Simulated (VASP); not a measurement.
# MgSi (P4/mmm) in VASP: single point with PBE

Aim: the single point of MgSi with PBE.

All numbers are computed with VASP 6.6.1; they aren't measurements. Logs are shortened: lines on timing, memory, paths and dates and some standing lists are left out, and cuts for length are marked.

**1. Starting point**

The structure is tetragonal, space group P4/mmm (No. 123). Conventional cell: a = 2.908 Å, b = 2.908 Å, c = 4.103 Å, α = 90.00°, β = 90.00°, γ = 90.00°. Around Si (site symmetry 4/mmm) lie 8 Mg at 2.90 Å and 4 Si at 2.91 Å. Around Mg (site symmetry 4/mmm) lie 8 Si at 2.90 Å and 4 Mg at 2.91 Å.

The cell comes from a database or a generator and needn't be the stable form of this composition.

**2. Single point, PBE**

File INCAR:

```
PREC     = Accurate       # precision mode
ENCUT    = 400            # plane-wave cutoff, eV
EDIFF    = 1E-6           # SCF threshold, eV
ISMEAR   = 0              # smearing method
SIGMA    = 0.02           # smearing width, eV
LREAL    = F              # projectors in reciprocal space
LASPH    = T              # aspherical terms in the spheres
NELM     = 80             # most SCF steps
ALGO     = Normal         # electronic algorithm
ISIF     = 2              # what is computed and relaxed
LWAVE    = F              # write WAVECAR
LCHARG   = T              # write CHGCAR
GGA      = PE             # functional
LELF     = T              # ELF
LVHAR    = T            
NBANDS   = 10             # bands
```

File KPOINTS:

```
regular mesh
0
Gamma
  4 4 3
```

File POSCAR:

```
MgSi
1.0
    2.9083940000      0.0000000000      0.0000000000
    0.0000000000      2.9083940000      0.0000000000
    0.0000000000      0.0000000000      4.1034270000
Si Mg
1 1
Direct
    0.5000000000      0.5000000000      0.5000000000
    0.0000000000      0.0000000000      0.0000000000
```

Potentials or basis: VASP PAW PBE potentials, release 64 (Si_GW, Mg_GW).

The run is started by

```
$ cat potpaw_PBE.64/Si_GW/POTCAR potpaw_PBE.64/Mg_GW/POTCAR > POTCAR
$ mpirun -np 1 vasp_std > vasp.out
```

OUTCAR:

```text
PREC = Accurate
   ENCUT = 400
   EDIFF = 1E-6
   ISMEAR = 0
   LREAL = F
   LASPH = T
   NELM = 80
   ISIF = 2
   GGA = PE

 ion  position               nearest neighbor table
   1  0.500  0.500  0.500-
   2  0.000  0.000  0.000-

  LATTYP: Found a simple tetragonal cell.
 ALAT       =     2.9083940000
 C/A-ratio  =     1.4108910278

  Lattice vectors:

 A1 = (   2.9083940000,   0.0000000000,   0.0000000000)
 A2 = (   0.0000000000,   2.9083940000,   0.0000000000)
 A3 = (   0.0000000000,   0.0000000000,   4.1034270000)

Analysis of symmetry for initial positions (statically):
=====================================================================
 Subroutine PRICEL returns:
 Original cell was already a primitive cell.

 Routine SETGRP: Setting up the symmetry group for a
 simple tetragonal supercell.

 Subroutine GETGRP returns: Found 16 space group operations
 (whereof 16 operations were pure point group operations)
 out of a pool of 16 trial point group operations.

The static configuration has the point symmetry D_4h.

Analysis of symmetry for dynamics (positions and initial velocities):
=====================================================================
 Subroutine PRICEL returns:
 Original cell was already a primitive cell.

 Routine SETGRP: Setting up the symmetry group for a
 simple tetragonal supercell.

 Subroutine GETGRP returns: Found 16 space group operations
 (whereof 16 operations were pure point group operations)
 out of a pool of 16 trial point group operations.

The dynamic configuration has the point symmetry D_4h.

 Subroutine INISYM returns: Found 16 space group operations
 (whereof 16 operations are pure point group operations),
 and found     1 'primitive' translations

----------------------------------------------------------------------------------------

                                     Primitive cell

  volume of cell :      34.7099

  direct lattice vectors                    reciprocal lattice vectors
     2.908394000  0.000000000  0.000000000     0.343832369  0.000000000  0.000000000
     0.000000000  2.908394000  0.000000000     0.000000000  0.343832369  0.000000000
     0.000000000  0.000000000  4.103427000     0.000000000  0.000000000  0.243698743

  length of vectors
     2.908394000  2.908394000  4.103427000     0.343832369  0.343832369  0.243698743

  position of ions in fractional coordinates (direct lattice)
     0.500000000  0.500000000  0.500000000
     0.000000000  0.000000000  0.000000000

  ion indices of the primitive-cell ions
   primitive index   ion index
                 1           1
                 2           2

----------------------------------------------------------------------------------------

 KPOINTS: regular mesh

Automatic generation of k-mesh.
 Grid dimensions read from file:
 generate k-points for:    4    4    3

 Generating k-lattice:

  Cartesian coordinates                     Fractional coordinates (reciprocal lattice)
     0.085958092  0.000000000  0.000000000     0.250000000  0.000000000  0.000000000
     0.000000000  0.085958092  0.000000000     0.000000000  0.250000000  0.000000000
     0.000000000  0.000000000  0.081232914     0.000000000  0.000000000  0.333333333

  Length of vectors
     0.085958092  0.085958092  0.081232914

  Shift w.r.t. Gamma in fractional coordinates (k-lattice)
     0.000000000  0.000000000  0.000000000

 Subroutine IBZKPT returns following result:
 ===========================================

 Found     12 irreducible k-points:

 Following reciprocal coordinates:
            Coordinates               Weight
  0.000000  0.000000  0.000000      1.000000
  0.250000  0.000000  0.000000      4.000000
  0.500000  0.000000  0.000000      2.000000
  0.250000  0.250000  0.000000      4.000000
  0.500000  0.250000  0.000000      4.000000
  0.500000  0.500000  0.000000      1.000000
  0.000000  0.000000  0.333333      2.000000
  0.250000  0.000000  0.333333      8.000000
  0.500000  0.000000  0.333333      4.000000
  0.250000  0.250000  0.333333      8.000000
  0.500000  0.250000  0.333333      8.000000
  0.500000  0.500000  0.333333      2.000000
   k-points           NKPTS =     12   k-points in BZ     NKDIM =     12   number of bands    NBANDS=     10
   number of dos      NEDOS =    301   number of ions     NIONS =      2
   total plane-waves  NPLWV =  11200
   dimension x,y,z NGX =    20 NGY =   20 NGZ =   28
   dimension x,y,z NGXF=    40 NGYF=   40 NGZF=   56
   ions per type =               1   1
   NGX,Y,Z   is equivalent  to a cutoff of  11.43, 11.43, 11.34 a.u.
   NGXF,Y,Z  is equivalent  to a cutoff of  22.86, 22.86, 22.69 a.u.
 SYSTEM =  unknown system
   PREC   = accura    normal or accurate (medium, high low for compatibility)
   ISTART =      0    job   : 0-new  1-cont  2-samecut
   ICHARG =      2    charge: 1-file 2-atom 10-const
   ISPIN  =      1    spin polarized calculation?
   LNONCOLLINEAR =      F non collinear calculations
   LSORBIT =      F    spin-orbit coupling
   LASPH  =      T    aspherical Exc in radial PAW
   ENCUT  =  400.0 eV  29.40 Ry    5.42 a.u.   4.74  4.74  6.69*2*pi/ulx,y,z
   NELM   =     80;   NELMIN=  2; NELMDL= -5     # of ELM steps
   EDIFF  = 0.1E-05   stopping-criterion for ELM
   LREAL  =      F    real-space projection
   EDIFFG = 0.1E-04   stopping-criterion for IOM
   NSW    =      0    number of steps for IOM
   IBRION =     -1    ionic relax: 0-MD 1-quasi-New 2-CG
   NFREE  =      0    steps in history (QN), initial steepest desc. (CG)
   ISIF   =      2    stress and relaxation
   ISYM   =      2    0-nonsym 1-usesym 2-fastsym
   POTIM  = 0.5000    time-step for ionic-motion
   TEBEG  =    0.0;   TEEND  =   0.0 temperature during run
   PSTRESS=    0.0 pullay stress
   NELECT =       6.0000    total number of electrons
   NUPDOWN=      -1.0000    fix difference up-down
   EMIN   =  10.00;   EMAX   =-10.00  energy-range for DOS
   EFERMI =   0.00;   METHOD = LEGACY
   ISMEAR =     0;   SIGMA  =   0.02  broadening in eV -4-tet -1-fermi 0-gaus
   EFERMI_NEDOS =   21; number of points for ismear=-14 and -15
   IALGO  =     38    algorithm
   IMIX   =      4    mixing-type and parameters
     AMIX     =   0.40;   BMIX     =  1.00
     AMIX_MAG =   1.60;   BMIX_MAG =  1.00
  volume/ion in A,a.u.               =      17.35       117.12
  Fermi-wavevector in a.u.,A,eV,Ry     =   0.911957  1.723348 11.315488  0.831665
  Thomas-Fermi vector in A             =   2.036296
   LORBIT       =      0    0 simple, 1 ext, 2 COOP (PROOUT), +10 PAW based schemes
   GGA     = PE    functional components
   LHFCALC =     F    Hartree Fock is set to
   AEXX    =    0.0000 exact exchange contribution
   IVDW    =     0    specifies the selected vdW correction
   LEPSILON=     F    determine dielectric tensor
   LRPA    =     F    only Hartree local field effects (RPA)
 non-spin polarized calculation
 Gauss-broadening in eV      SIGMA  =   0.02
  energy-cutoff  :      400.00
  volume of cell :       34.71
 maximum number of plane-waves:       642
 NGX is ok and might be reduce to    20
   NGX =  9   NGY =  9   NGZ = 13

 number of electron       6.0000000 magnetization

 Free energy of the ion-electron system (eV)
  ---------------------------------------------------
  ext. energy  EPLUGINS =         0.00000000
  ---------------------------------------------------
  free energy    TOTEN  =        -6.34120205 eV

  energy without entropy =       -6.34025218  energy(sigma->0) =       -6.34072711

 E-fermi :   5.8405     XC(G=0):  -9.8915

 val. band max:        5.8404830303   @ k =   0.2500   0.2500   0.0000
 cond. band min:       6.0011476554   @ k =   0.2500   0.0000   0.0000
 fundamental gap:      0.1606646251
 Fermi energy:         5.8405295263

 k-point     1 :       0.0000    0.0000    0.0000
  band No.  band energies     occupation
      1      -5.2746      2.00000
      2       3.1066      2.00000
      3       4.9302      2.00000
      4      10.3560      0.00000
      5      10.3560      0.00000
      6      11.4115      0.00000
      7      14.3111      0.00000
      8      18.4154      0.00000
      9      18.4156      0.00000
     10      18.8404      0.00000

 k-point     2 :       0.2500    0.0000    0.0000
  band No.  band energies     occupation
      1      -4.2343      2.00000
      2       4.0175      2.00000
      3       4.3846      2.00000
      4       6.0011      0.00000
      5      11.1553      0.00000
      6      12.6232      0.00000
      7      13.6501      0.00000
      8      14.2137      0.00000
      9      19.4000      0.00000
     10      19.5988      0.00000

 k-point     3 :       0.5000    0.0000    0.0000
  band No.  band energies     occupation
      1      -1.9370      2.00000
      2       0.1306      2.00000
      3       5.8011      1.99475
      4       8.4107      0.00000
      5       8.8544      0.00000
      6      10.0243      0.00000
      7      12.5322      0.00000
      8      16.0824      0.00000
      9      16.5604      0.00000
     10      18.0379      0.00000

 k-point     4 :       0.2500    0.2500    0.0000
  band No.  band energies     occupation
      1      -3.2017      2.00000
      2       4.9105      2.00000
      3       4.9368      2.00000
      4       5.8405      1.00262
      5       7.0729      0.00000
      6      13.4753      0.00000
      7      13.6247      0.00000
      8      13.9154      0.00000
      9      14.0199      0.00000
     10      16.7482      0.00000

 k-point     5 :       0.5000    0.2500    0.0000
  band No.  band energies     occupation
      1      -0.9131      2.00000
      2       1.0995      2.00000
      3       6.7492      0.00000
      4       7.2716      0.00000
      5       9.4231      0.00000
      6       9.7475      0.00000
      7      10.2638      0.00000
      8      10.9053      0.00000
      9      15.3923      0.00000
     10      17.0515      0.00000

 k-point     6 :       0.5000    0.5000    0.0000
  band No.  band energies     occupation
      1       1.5527      2.00000
      2       2.9194      2.00000
      3       2.9194      2.00000
      4       6.4391      0.00000
      5       8.6541      0.00000
      6      11.5028      0.00000
      7      11.5028      0.00000
      8      12.1731      0.00000
      9      12.1731      0.00000
     10      12.5428      0.00000

 k-point     7 :       0.0000    0.0000    0.3333
  band No.  band energies     occupation
      1      -4.5888      2.00000
      2      -0.4133      2.00000
      3      10.3642      0.00000
      4      10.7116      0.00000
      5      10.7116      0.00000
      6      12.2463      0.00000
      7      14.9615      0.00000
      8      15.6085      0.00000
      9      15.8070      0.00000
     10      15.8070      0.00000

 k-point     8 :       0.2500    0.0000    0.3333
  band No.  band energies     occupation
      1      -3.5676      2.00000
      2       0.6126      2.00000
      3       4.9746      2.00000
      4       9.2318      0.00000
      5      11.3629      0.00000
      6      11.5293      0.00000
      7      14.5444      0.00000
      8      16.6286      0.00000
      9      17.2206      0.00000
     10      19.0051      0.00000

 k-point     9 :       0.5000    0.0000    0.3333
  band No.  band energies     occupation
      1      -1.3344      2.00000
      2       0.7961      2.00000
      3       2.8010      2.00000
      4       5.1206      2.00000
      5      12.9485      0.00000
      6      13.2255      0.00000
      7      15.5569      0.00000
      8      16.5730      0.00000
      9      16.9301      0.00000
     10      18.1780      0.00000

 k-point    10 :       0.2500    0.2500    0.3333
  band No.  band energies     occupation
      1      -2.5493      2.00000
      2       1.6239      2.00000
      3       5.4622      2.00000
      4       6.4672      0.00000
      5       9.7538      0.00000
      6      10.6149      0.00000
      7      12.4494      0.00000
      8      14.5203      0.00000
      9      18.9004      0.00000
     10      19.7176      0.00000

 k-point    11 :       0.5000    0.2500    0.3333
  band No.  band energies     occupation
      1      -0.3025      2.00000
      2       1.7287      2.00000
      3       3.7748      2.00000
      4       6.0911      0.00000
      5       7.8504      0.00000
      6      10.8233      0.00000
      7      11.8302      0.00000
      8      14.7158      0.00000
      9      15.0537      0.00000
     10      17.0068      0.00000

 k-point    12 :       0.5000    0.5000    0.3333
  band No.  band energies     occupation
      1       2.2198      2.00000
      2       3.4586      2.00000
      3       3.4586      2.00000
      4       6.0045      0.00000
      5       7.0764      0.00000
      6       7.8012      0.00000
      7       7.8012      0.00000
      8      11.8038      0.00000
      9      16.8961      0.00000
     10      17.9882      0.00000

------------------------ aborting loop because EDIFF is reached ----------------------------------------

  FORCE on cell =-STRESS in cart. coord.  units (eV):
  Direction    XX          YY          ZZ          XY          YZ          ZX
  --------------------------------------------------------------------------------------
  -------------------------------------------------------------------------------------
  Total        0.1776217      0.1776217     -1.3156920      0.0000000      0.0000000      0.0000000
  in kB        8.1988607      8.1988607    -60.7311677      0.0000000      0.0000000      0.0000000
  external PRESSURE =     -14.7778154 kB  Pullay stress =       0.0000000 kB

 VOLUME and BASIS-vectors are now :
 -----------------------------------------------------------------------------
  energy-cutoff  :      400.00
  volume of cell :       34.71
      direct lattice vectors                 reciprocal lattice vectors
     2.908394000  0.000000000  0.000000000     0.343832369  0.000000000  0.000000000
     0.000000000  2.908394000  0.000000000     0.000000000  0.343832369  0.000000000
     0.000000000  0.000000000  4.103427000     0.000000000  0.000000000  0.243698743

 POSITION                                       TOTAL-FORCE (eV/Angst)
 -----------------------------------------------------------------------------------
      1.45420      1.45420      2.05171         0.000000      0.000000      0.000000
      0.00000      0.00000      0.00000         0.000000      0.000000      0.000000
 -----------------------------------------------------------------------------------
    total drift:                               -0.000000      0.000000     -0.000000

  FREE ENERGIE OF THE ION-ELECTRON SYSTEM (eV)
  ---------------------------------------------------
  free  energy   TOTEN  =        -6.3412020457 eV

  energy  without entropy=       -6.3402521819  energy(sigma->0) =       -6.34072711
```

Wall time 4.5 s (1 thread of Intel Xeon Platinum 8259CL at 2.50GHz (Skylake/Cascade Lake), shared host); peak memory 0.13 GiB.

What came out:

- Free energy: -6.3412 eV
- Pressure: -1.5 GPa
- Band gap on the k mesh: none (metal or under the smearing width)

Stress tensor (GPa, compression positive):
```
 0.82  0.00  0.00
 0.00  0.82  0.00
 0.00  0.00 -6.07
```

Caveat: the k mesh is coarse (spacing up to 0.54 Å⁻¹), so the values aren't converged.

**3. The reference run**

An earlier run on the cell as given: functional PBE; potentials or basis VASP PAW PBE potentials, release 64 (Si, Mg); cutoff 520 eV; k mesh 9 × 9 × 7; occupations fermi-dirac, width 0.05 eV; no spin polarisation.

- Pressure: -0.1 GPa
- Band gap on the k mesh: none (metal or under the smearing width)
